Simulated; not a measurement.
CuO:

```
CELL_PARAMETERS angstrom
2.87950 0.00000 0.00000
0.03907 2.87928 0.00000
0.01750 0.01724 5.17634
ATOMIC_POSITIONS crystal
Cu 0.00000 0.50000 0.00000
Cu 0.50000 0.00000 0.50000
O 0.99842 0.00167 0.74989
O 0.00158 0.99833 0.25011
```

The cell comes from a database or a generator and needn't be the stable form of this composition.

| Property | Result |
| --- | --- |
| Program | unnamed code |
| Task | single point |
| Functional | PBE |
| Potentials or basis | all-electron LAPW, scalar-relativistic |
| Cutoff | 447 eV (chosen from the basis error) |
| Basis error allowed | 0.001 eV/atom |
| k mesh | 9 × 9 × 5 |
| Occupations | fermi-dirac, width 0.05 eV |
| Spin | no spin polarisation |

On this cell: pressure 5.8 GPa; largest force 0.011 eV/Å; band gap on the k mesh none (metal or under the smearing width).

The same run follows on a disturbed copy (atoms moved at random, drawn with an rms of 0.05 Å):

```xyz
4
Lattice="2.8795 0.0000 0.0000 0.0391 2.8793 0.0000 0.0175 0.0172 5.1763" Properties=species:S:1:pos:R:3 pbc="T T T"
Cu   -0.0177    1.4585   -0.0007
Cu    1.4094    0.0115    2.6013
O     2.8805   -0.0141    3.8669
O     0.0432    2.8597    1.2942
```

Q: What does the disturbed cell give?

A: The energy (extrapolated to zero smearing) moves by +7.9 meV/atom; pressure 6.1 GPa; largest force 0.676 eV/Å; band gap on the k mesh none (metal or under the smearing width).

Forces in eV/Å, atoms in the order of the input:
```
Cu   0.118 -0.666 -0.011
Cu   0.534 -0.109 -0.325
O   -0.337  0.405  0.289
O   -0.315  0.369  0.046
```

Stress tensor (GPa, compression positive):
```
 6.92  0.08 -0.10
 0.08  6.34 -0.23
-0.10 -0.23  5.14
```

Caveats: the run has no spin polarisation; semilocal functionals often make such compounds metallic where correlation or magnetic order opens a gap, which also shifts bond lengths.

Cost: of two timed runs behind this (PBE single point; inputs of 4 atoms), the shorter took 79 s of wall time and the longer 2.9 min, on 2 threads of Arm Neoverse V2. Launch command: `dft run input.yaml --threads 2 --pin off --max-ram 6144MiB --backend cpu --events-out ev --progress --plain --runs-dir out`. The hosts were shared with other jobs. The program was a development build.
